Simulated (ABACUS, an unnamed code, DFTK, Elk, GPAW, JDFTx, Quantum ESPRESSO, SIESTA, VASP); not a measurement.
AlN: programs and potentials compared

```
Al N
1.0
     0.00000    2.18399    2.18399
     2.18399    0.00000    2.18399
     2.18399    2.18399    0.00000
Al N
1 1
Direct
  0.00000 0.00000 0.00000
  0.25000 0.25000 0.25000
```

Measurements of this composition are mostly on another form, of space group No. 186.

Alike in all runs: task equation of state; functional PBE; k mesh 10 × 10 × 10; occupations fermi-dirac, width 0.05 eV; no spin polarisation; no spin-orbit coupling.

```tsv
program and potentials	plane-wave cutoff (eV)	notes	equilibrium volume (Å³/atom)	bulk modulus (GPa)
SIESTA, files PseudoDojo sr-pbe-0.4.1-standard, DZP (energy shift 0.003 Ry)	-	atomic basis	10.74	191.8
ABACUS, PseudoDojo NC SR 0.4.1 PBE standard, plane waves	1143	-	10.65	192.9
JDFTx, PseudoDojo-SR-PBE-0.5-standard	1143	-	10.65	192.9
GPAW, GPAW PAW data sets (gpaw-data 1.2.1)	800	-	10.75	192.4
VASP, PBE PAW files Al, N, 520 eV	520	-	10.66	193.7
Quantum ESPRESSO, SSSP 1.3 efficiency PBE	816	-	10.69	194.4
unnamed code, unnamed-code PAW (earlier soft set)	420	-	10.67	193.3
unnamed code, all-electron LAPW, scalar-relativistic	-	-	10.67	192.6
DFTK, PseudoDojo SR PBE 0.4.1 standard (PBE)	1143	-	10.65	192.9
Elk, all-electron APW+lo, large basis	-	-	10.67	192.6
```

The equilibrium volume spans 10.65 (ABACUS, PseudoDojo NC SR 0.4.1 PBE standard, plane waves) to 10.75 Å³/atom (GPAW, GPAW PAW data sets (gpaw-data 1.2.1)), with all-electron results at 10.67. The bulk modulus spans 191.8 (SIESTA, files PseudoDojo sr-pbe-0.4.1-standard, DZP (energy shift 0.003 Ry)) to 194.4 GPa (Quantum ESPRESSO, SSSP 1.3 efficiency PBE), with all-electron results at 192.6. Rows in atomic bases carry the error of their basis and grid, which can be large.

Differences between rows come from potentials, basis sets and numerical settings, since the functional is the same but for its coding. Runs on potential files found faulty are left out.

Run times (inputs of 2 atoms): PBE equation of state in GPAW, 68 s on one thread. Each time covers all that its run computed. The hosts were shared, and the unnamed code was a development build. Quantum ESPRESSO was version 7.5.
